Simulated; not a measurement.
# YCo5 (P6/mmm): from the first guess to the electronic structure

What volume does YCo5 (P6/mmm) take, and is it a metal or an insulator at this level? The pressure is brought towards zero step by step, and the electronic structure follows.

Method: DFT PBE, scalar-relativistic, plane waves, PAW.

3 further runs of the same task are left out: 3 set aside as unsound or not needed.

**The experiment to reproduce.**

From “Magnetic properties of YCo5 compound at high pressure”, 2018, arxiv:1806.04650, for a powder of YCo5 at 290 K: lattice constant a 4.945 ± 0.003 Å; lattice constant c 3.968 ± 0.004 Å.

How close the calculation comes is told below.

### 1 The starting structure

The structure is hexagonal, space group P6/mmm (No. 191). The conventional cell has a = 4.942 Å, b = 4.942 Å, c = 3.976 Å, α = 90.00°, β = 90.00°, γ = 120.00°. Around Y (site symmetry 6/mmm) lie 18 Co at 2.85 to 3.17 Å. Co (site symmetry -6m2) is surrounded by 6 Co at 2.45 Å. Around Co (site symmetry mmm) lie 8 Co at 2.45 to 2.47 Å.

Structure file:

```xyz
6
Lattice="4.9420 0.0000 0.0000 -2.4710 4.2799 0.0000 0.0000 0.0000 3.9760" Properties=species:S:1:pos:R:3 pbc="T T T"
Y     0.0000    0.0000    0.0000
Co    0.0000    2.8533    0.0000
Co    2.4710    1.4266    0.0000
Co    2.4710    0.0000    1.9880
Co    1.2355    2.1399    1.9880
Co   -1.2355    2.1399    1.9880
```

Starting moments: Co 1.50 μB.

### 2 Relaxing cell and atoms

Contents of input.yaml:

```yaml
crystal:
  lattice:
    - [4.942, 0.0, 0.0]
    - [-2.471, 4.2798975455, 0.0]
    - [0.0, 0.0, 3.976]
  atoms:
    - { symbol: "Y", position: [0.0, 0.0, 0.0] }
    - { symbol: Co, position: [0.3333333333, 0.6666666667, 0.0], spin: 1.5 }
    - { symbol: Co, position: [0.6666666667, 0.3333333333, 0.0], spin: 1.5 }
    - { symbol: Co, position: [0.5, 0.0, 0.5], spin: 1.5 }
    - { symbol: Co, position: [0.5, 0.5, 0.5], spin: 1.5 }
    - { symbol: Co, position: [0.0, 0.5, 0.5], spin: 1.5 }
basis:
  ecutwfc: 420
  ecutrho_ratio: 4
kpoints:
  mp_grid: { grid: [10, 10, 10] }
hamiltonian:
  xc: pbe
scf:
  occupations: { method: gaussian, width: 0.05 }
output:
  forces: true
  stress: true
  eigenvalues: true
  populations: true
magnetization:
  spin_polarized: true
relax:
  f_tol: 0.01
  max_steps: 60
  cell: { stress_tol: 0.04 }
```

Launch:

```
$ dft run input.yaml --threads 2 --pin off --max-ram 5120MiB --backend cpu --events-out ev --progress --plain --runs-dir out
```

Output:

```text
Warning: RAYON_NUM_THREADS=2 ignored (pool sized by the plan → 2); use --threads N
Engine: dft, x86_64-unknown-linux-gnu
Pseudopotentials: kind: paw
Pseudopotential: Y, paw, valence charge 11, recommended cutoff 420 eV (normal), Y.paw
Pseudopotential: Co, paw, valence charge 17, recommended cutoff 420 eV (normal), Co.paw
Functional definition: PBE
  parameter kappa = 0.804
  parameter beta = 0.06672455060314922
  exchange = pbe_x(kappa = kappa, mu = beta*pi^2/3)
  correlation = pbe_c(beta = beta)
Crystal: 6 atoms, lattice volume = 84.097 Å³
Basis set: ecut = 420 eV, 1675 PW (Γ), exchange–correlation on 72×72×54 points (8 copies of the dense FFT grid, shifted against one another)
Bands: 63, of which v1, the nominal top of the filled ones, is band 48 counted from 1 (47 counted from 0)
Symmetry: 24 space group operations
Space group: P6/mmm (ITA 191), of the structure as read, at distance tolerance 4.4e-5 Å
Magnetic group: BNS 191.233 (UNI 1463), of the structure as read, at distance tolerance 4.4e-5 Å
k-points: 84 of 1000
Non-local potential: Y, projectors of the file, l = 0: 3, l = 1: 2, l = 2: 2, l = 3: 1
Non-local potential: Co, projectors of the file, l = 0: 3, l = 1: 2, l = 2: 3, l = 3: 1
PAW form: soft (Blöchl's): semilocal exchange-correlation on the pseudo side does not see the compensation charge
PAW one-centre angular grid: Y, 590 points (default); XC on 64 Gauss nodes
PAW one-centre angular grid: Co, 590 points (default); XC on 64 Gauss nodes
Initial density: superposition of atomic densities (chi_scale 0.1, normalization cell, long waves kept (reshape's long-wave potential 0.00 eV rms))
Starting moments: Σ|m| = 7.5 μB on 5 of 6 sites
Initial wavefunctions: pseudopotential atomic-orbital guess
Functional: x = pbe(κ = 0.804, μ = 0.2195149727645171), c = pbe(β = 0.06672455060314922)
SCF iter   1: F=—  HF=-29481.411310 eV  |F-HF|=—  |Δ(HF+E_count)|=         —  Δρ=1.09e-1 (↑5.70e-2 ↓1.09e-1)  dr2=1.45e1  dr2_m=6.14e-1  M=7.366 μB ∫|m|=8.058 μB  β_m=0.30  ethr=3.10e-3  ⟨swp⟩=5.3  Hψ=32240  notcnv=0  defer=34
Mixer restart at iter 1: flushing history
preconditioner: auto → Kerker (q_TF=auto, 2.789 Å⁻¹)  [metal: Δε(μ)=0.004 eV  Ē_g=8.223 eV  σ=0.050 eV  W_gap=0.04  n_scr=26 (ndim 8)  ℏωp=29.8 eV  f_vac=0.000  D(μ)=10.09/eV (n_scr^D=136)]
spin=Collinear: Kerker preconditioning applied to the charge; magnetization (m = ρ↑ − ρ↓) channel mixes plain (no charge-response kernel on spin).
SCF iter   2: F=—  HF=-29476.367711 eV  |F-HF|=—  |Δ(HF+E_count)|=    5.04e0  Δρ=3.90e-2 (↑2.47e-2 ↓3.90e-2)  dr2=4.54e-1  dr2_m=7.08e-1  M=7.589 μB ∫|m|=8.409 μB  β_m=0.33  ethr=3.10e-3  ⟨swp⟩=2.4  Hψ=19330  notcnv=0  defer=979
SCF iter   3: F=—  HF=-29477.574188 eV  |F-HF|=—  |Δ(HF+E_count)|=    1.21e0  Δρ=2.88e-2 (↑2.88e-2 ↓1.75e-2)  dr2=3.43e-1  dr2_m=3.65e-1  M=7.530 μB ∫|m|=8.507 μB  β_m=0.67  ethr=4.73e-4  ⟨swp⟩=3.0  Hψ=17403  notcnv=0  defer=996
SCF iter   4: F=—  HF=-29479.577347 eV  |F-HF|=—  |Δ(HF+E_count)|=    2.00e0  Δρ=3.12e-2 (↑3.12e-2 ↓1.44e-2)  dr2=1.41e0  dr2_m=6.11e-2  M=7.298 μB ∫|m|=8.541 μB  β_m=0.74  ethr=3.57e-4  ⟨swp⟩=2.0  Hψ=15970  notcnv=0  defer=996
SCF iter   5: F=—  HF=-29480.047777 eV  |F-HF|=—  |Δ(HF+E_count)|=   4.70e-1  Δρ=1.06e-2 (↑1.06e-2 ↓3.99e-3)  dr2=2.44e-1  dr2_m=1.43e-2  M=7.134 μB ∫|m|=8.530 μB  β_m=0.87  ethr=3.57e-4  ⟨swp⟩=2.7  Hψ=19272  notcnv=0  defer=1002
SCF iter   6: F=—  HF=-29480.062988 eV  |F-HF|=—  |Δ(HF+E_count)|=         —  Δρ=1.20e-2 (↑6.15e-3 ↓1.20e-2)  dr2=1.46e-1  dr2_m=1.29e-2  M=7.143 μB ∫|m|=8.713 μB  β_m=0.87  ethr=2.54e-4  ⟨swp⟩=2.7  Hψ=20236  notcnv=0  defer=976
Mixer restart at iter 6: flushing history
SCF iter   7: F=—  HF=-29480.114167 eV  |F-HF|=—  |Δ(HF+E_count)|=   5.12e-2  Δρ=1.44e-2 (↑1.14e-2 ↓1.44e-2)  dr2=3.02e-1  dr2_m=5.43e-3  M=7.137 μB ∫|m|=8.734 μB  β_m=0.58  ethr=1.52e-4  ⟨swp⟩=2.8  Hψ=20874  notcnv=0  defer=980
SCF iter   8: F=—  HF=-29480.065772 eV  |F-HF|=—  |Δ(HF+E_count)|=   4.84e-2  Δρ=2.06e-3 (↑1.80e-3 ↓2.06e-3)  dr2=2.41e-3  dr2_m=2.32e-3  M=7.168 μB ∫|m|=8.760 μB  β_m=0.81  ethr=1.52e-4  ⟨swp⟩=2.2  Hψ=20297  notcnv=0  defer=992
SCF iter   9: F=—  HF=-29480.065004 eV  |F-HF|=—  |Δ(HF+E_count)|=   7.68e-4  Δρ=6.77e-4 (↑6.39e-4 ↓6.77e-4)  dr2=1.04e-3  dr2_m=9.47e-6  M=7.181 μB ∫|m|=8.782 μB  β_m=0.74  ethr=2.51e-6  ⟨swp⟩=2.1  Hψ=17909  notcnv=0  defer=992
SCF iter  10: F=—  HF=-29480.064797 eV  |F-HF|=—  |Δ(HF+E_count)|=   2.07e-4  Δρ=1.10e-3 (↑8.59e-4 ↓1.10e-3)  dr2=1.67e-3  dr2_m=2.98e-5  M=7.178 μB ∫|m|=8.778 μB  β_m=0.67  ethr=1.08e-6  ⟨swp⟩=2.0  Hψ=19458  notcnv=0  defer=992
SCF iter  11: F=—  HF=-29480.064754 eV  |F-HF|=—  |Δ(HF+E_count)|=   4.29e-5  Δρ=3.29e-4 (↑3.14e-4 ↓3.29e-4)  dr2=1.80e-4  dr2_m=5.67e-6  M=7.175 μB ∫|m|=8.776 μB  β_m=0.84  ethr=1.08e-6  ⟨swp⟩=2.0  Hψ=14079  notcnv=0  defer=992
SCF iter  12: F=—  HF=-29480.064737 eV  |F-HF|=—  |Δ(HF+E_count)|=   1.67e-5  Δρ=6.23e-5 (↑6.23e-5 ↓5.44e-5)  dr2=8.18e-6  dr2_m=1.99e-7  M=7.175 μB ∫|m|=8.777 μB  β_m=0.92  ethr=1.88e-7  ⟨swp⟩=2.0  Hψ=13919  notcnv=0  defer=992
SCF iter  13: F=—  HF=-29480.064738 eV  |F-HF|=—  |Δ(HF+E_count)|=   7.17e-7  Δρ=3.02e-5 (↑1.35e-5 ↓3.02e-5)  dr2=1.29e-6  dr2_m=7.12e-8  M=7.175 μB ∫|m|=8.777 μB  β_m=0.96  ethr=8.52e-9  ⟨swp⟩=2.6  Hψ=17492  notcnv=0  defer=992
SCF iter  14: F=—  HF=-29480.064738 eV  |F-HF|=—  |Δ(HF+E_count)|=   2.39e-8  Δρ=8.92e-6 (↑4.69e-6 ↓8.92e-6)  dr2=1.08e-7  dr2_m=4.52e-9  M=7.175 μB ∫|m|=8.777 μB  β_m=0.98  ethr=1.34e-9  ⟨swp⟩=2.2  Hψ=14098  notcnv=0  defer=992
SCF iter  15: F=—  HF=-29480.064738 eV  |F-HF|=—  |Δ(HF+E_count)|=   4.32e-9  Δρ=1.64e-6 (↑6.76e-7 ↓1.64e-6)  dr2=2.71e-9  dr2_m=2.83e-10  M=7.175 μB ∫|m|=8.777 μB  β_m=0.94  ethr=1.13e-10  ⟨swp⟩=2.0  Hψ=13594  notcnv=0  defer=992
SCF iter  16: F=-29480.064738 eV  HF=-29480.064738 eV  |F-HF|=5.42e-8  |Δ(HF+E_count)|=   1.89e-9  Δρ=7.89e-6 (↑1.16e-6 ↓7.89e-6)  dr2=6.13e-8  dr2_m=8.87e-9  M=7.175 μB ∫|m|=8.777 μB  ethr=2.83e-12  ⟨swp⟩=6.4  Hψ=35927  notcnv=0
SCF 1 converged in 16 iterations: F = -29480.064738 eV  dr2 = 6.13e-8
relax step   1: F+E_penalty+E_count = -29480.06473768 eV  Δ(F+E_penalty+E_count) = +0.000e0 eV  max|allowed force component| = 1.927e-18 eV/Å  Δτ_max = 0.0000 Å  P = -2.367 GPa  Ω = 84.097 Å³  (16 SCF iters, dr2 threshold 1.00e-7 eV, accepted)
[... 20 lines left out ...]
relax step   2: F+E_penalty+E_count = -29480.07493554 eV  Δ(F+E_penalty+E_count) = -1.020e-2 eV  max|allowed force component| = 5.590e-18 eV/Å  Δτ_max = 0.0000 Å  P = -0.610 GPa  Ω = 83.072 Å³  energy of the carried Pulay correction = +7.404e-4 eV  (13 SCF iters, dr2 threshold 6.00e-7 eV, accepted)
[... 16 lines left out ...]
relax step   3: F+E_penalty+E_count = -29480.07593938 eV  Δ(F+E_penalty+E_count) = -1.004e-3 eV  max|allowed force component| = 5.590e-18 eV/Å  Δτ_max = 0.0000 Å  P = +0.014 GPa  Ω = 82.737 Å³  energy of the carried Pulay correction = +9.836e-4 eV  (11 SCF iters, dr2 threshold 6.00e-7 eV, accepted)
[... 11 lines left out ...]
relax step   4: F+E_penalty+E_count = -29480.07597156 eV  Δ(F+E_penalty+E_count) = -3.219e-5 eV  max|allowed force component| = 4.626e-18 eV/Å  Δτ_max = 0.0000 Å  P = +0.001 GPa  Ω = 82.754 Å³  energy of the carried Pulay correction = +9.710e-4 eV  (7 SCF iters, dr2 threshold 2.98e-8 eV, accepted)
[... 15 lines left out ...]
relax step   5: F+E_penalty+E_count = -29480.07508832 eV  Δ(F+E_penalty+E_count) = +8.832e-4 eV  max|allowed force component| = 9.252e-18 eV/Å  Δτ_max = 0.0000 Å  P = -0.011 GPa  Ω = 82.754 Å³  stress off target by 1.92e-2 GPa  SCF on the basis re-selected at this cell (its energy is not comparable with the rows above)  (12 SCF iters)
basis re-selected at this cell: Δ(F+E_penalty+E_count) = +8.832e-4 eV, ΔP = -0.013 GPa vs the last step (what re-selecting the basis moved, of the pressure what is left beyond the Pulay correction that the steps carried, after the strain that the cell walked since its last selection, with what the two solves' SCF thresholds leave and, on support functions, any second-order correction that the steps lacked; it is no measure of the basis error at this ecutwfc). This SCF's stress stands 1.92e-2 GPa from its target on what of the cell is left free (relax.cell.stress_tol is 4.00e-2 GPa) and its largest allowed force component is 9.25e-18 eV/Å (relax.f_tol is 1.00e-2 eV/Å): within both
SCF converged after 12 iterations
Magnetization: 7.1064 μB (51.5532 up, 44.4468 down)
Absolute magnetization: 8.6718 μB (∫|ρ↑−ρ↓|, with the PAW one-centre terms)
Spin contamination: 0.2979 ħ² per cell (⟨S²⟩ above its minimum at these occupations)
Per-site moments (μB) at R_I (Å): [(-0.18712288911691702, 1.1713454890015689), (1.5540714401156523, 1.0033890787166369), (1.5540714401156532, 1.003389078716637), (1.5847432697061912, 1.0033890787166369), (1.5847432697061898, 1.0033890787166373), (1.5847432697061905, 1.003389078716637)]
Free energy (F): -29480.075088 eV
Harris-Foulkes:  -29480.075088 eV  (|F-HF|=0.00e0)
Internal energy: -29480.060847 eV  (E = F + TS)
E sigma→0 (E₀):  -29480.067968 eV
Entropy (-TS):   -0.014241 eV (-2.374 meV/atom)
Fermi energy:    15.952117 eV
--- Per-component energies (eV) ---
  E_band       = -1498.963380
  E_kinetic    = 2577.879850
  E_local      = -17730.559903  (includes V_loc(G=0)·N_el)
  E_nonlocal   = 2320.153136
  E_hartree    = 7530.145862
  E_xc         = -969.107289
  E_vxc        = -1225.888499  (∫ρ·V_xc dr)
  E_paw        = -10403.214847  (= ΣΔE_a)
  E_vpaw       = -2500.840100  (= ΣTr[D̂ρ^β])
  E_aug_tail   = 0.000455  (compensation charges beyond the density's cutoff)
  E_ewald      = -12805.358112
  E_smearing   = -0.014241  (= −TS)
  E_closure    = -0.000000  (closes the sum)
  Σ components = -29480.075088   (vs F -29480.075088, Δ=0.00e0)
--- Forces (eV/Å), atoms counted from 1 ---
  atom   1  Y      0.00000000     0.00000000     0.00000000
  atom   2  Co     0.00000000     0.00000000    -0.00000000
  atom   3  Co     0.00000000    -0.00000000     0.00000000
  atom   4  Co    -0.00000000     0.00000000     0.00000000
  atom   5  Co    -0.00000000     0.00000000     0.00000000
  atom   6  Co    -0.00000000    -0.00000000     0.00000000
  max |Σ_I F_I| component: 4.63e-18 eV/Å
--- Stress (GPa, compression-positive) ---
       -0.007430      -0.000000      -0.000000
       -0.000000      -0.007430      -0.000000
       -0.000000      -0.000000      -0.019203
  P = ⅓ Tr σ = -0.0114 GPa (-0.114 kbar)
--- Band table (eV; the first three rows and the last of 168) ---
  k-point 0 ↑: bands = ["-80.0826", "-80.0416", "-80.0416", "-79.9892", "-79.9839", "-43.5026", "-43.4969", "-43.3709", "-43.3709", "-43.3462", "-43.2934", "-43.2934", "-43.2418", "-43.2418", "-43.2285", "-43.2285", "-43.2149", "-43.1767", "-43.1767", "-43.1743", "-25.8255", "-5.8947", "-5.8947", "-5.8344", "8.0000", "10.9085", "12.0187", "12.0187", "12.0982", "12.0982", "12.2269", "12.2499", "12.4146", "12.4146", "12.8086", "13.2309", "13.2309", "13.5725", "13.5725", "13.9426", "13.9426", "13.9801", "14.2094", "14.3424", "14.3424", "14.6226", "14.6226", "15.4878", "15.4930", "15.4930", "16.9215", "17.1606", "17.1606", "17.3810", "18.0406", "18.4197", "18.4197", "20.2344", "20.2344", "23.9721", "24.2502", "24.2502", "26.5102"]
[... 3 lines left out ...]
--- Relaxed structure (4 steps of the walk, 4 accepted, 1 SCFs on fresh bases) ---
  F+E_penalty+E_count = -29480.07508832 eV   max|allowed force component| = 9.252e-18 eV/Å   (the final SCF, on the basis selected at the relaxed cell)
  cell:  # Å, volume = 82.7544 Å³
    - [4.918375515557161, 0.0, 0.0]
    - [-2.4591877577785803, 4.259438141823887, 0.0]
    - [0.0, 0.0, 3.9501825740024694]
  atoms:
    - { symbol: Y, position: [1.0883071199617839e-35, -2.640592161289335e-35, 0.0] }
    - { symbol: Co, position: [0.33333333333333337, 0.6666666666666669, 0.0] }
    - { symbol: Co, position: [0.6666666666666667, 0.33333333333333337, 0.0] }
    - { symbol: Co, position: [0.5, -1.4218573176173346e-35, 0.5000000000000001] }
    - { symbol: Co, position: [0.5, 0.5, 0.5000000000000001] }
    - { symbol: Co, position: [0.0, 0.5, 0.5000000000000001] }
--- Löwdin populations: 6 sites ---
  site symbol       q [e]    m [muB]
     0      Y     11.1639    -0.4893
     1     Co     16.7435     1.5639
     2     Co     16.7435     1.5639
     3     Co     16.7650     1.5868
     4     Co     16.7650     1.5868
     5     Co     16.7650     1.5868
  spilling = 0.010981 (of n_electrons = 96.000000)
```

Wall time 3.8 min (2 threads of Intel Xeon Platinum 8259CL at 2.50GHz (Skylake/Cascade Lake), shared host); peak memory 0.96 GiB.

The steps of the relaxation:

| step | energy from step 1 (meV/atom) | largest force component (eV/Å) | pressure (GPa) | volume (Å³/atom) |
| --- | --- | --- | --- | --- |
| 1 | 0.0 | 0.000 | -2.37 | 14.016 |
| 2 | -1.7 | 0.000 | -0.61 | 13.845 |
| 3 | -1.9 | 0.000 | 0.01 | 13.790 |
| 4 | -1.9 | 0.000 | 0.00 | 13.792 |
| 5 | -1.7 | 0.000 | -0.01 | 13.792 |

Step 1 is the start. Step 5 repeats the geometry before it on a plane-wave basis chosen anew for the final cell, which shifts the energy by +0.1 meV/atom. The run keeps the 24 symmetry operations that it found, so it can't reach a distortion that breaks them.

In short: volume 13.792 Å³/atom, pressure -0.01 GPa, metallic, moments in the atoms' spheres Y -0.19; Co 1.55, 1.58 μB.

### 3 The cell, before and after

How the cell compares, before and after:

| cell as typed | before | after | change |
| --- | --- | --- | --- |
| a (Å) | 4.942 | 4.918 | -0.5 % |
| b (Å) | 4.942 | 4.918 | -0.5 % |
| c (Å) | 3.976 | 3.950 | -0.6 % |
| volume (Å³/atom) | 14.016 | 13.792 | -1.6 % |
| shortest distance (Å) | 2.447 | 2.432 | -0.6 % |
| space group | P6/mmm | P6/mmm | same |

(Continued in part 2 of 2.)
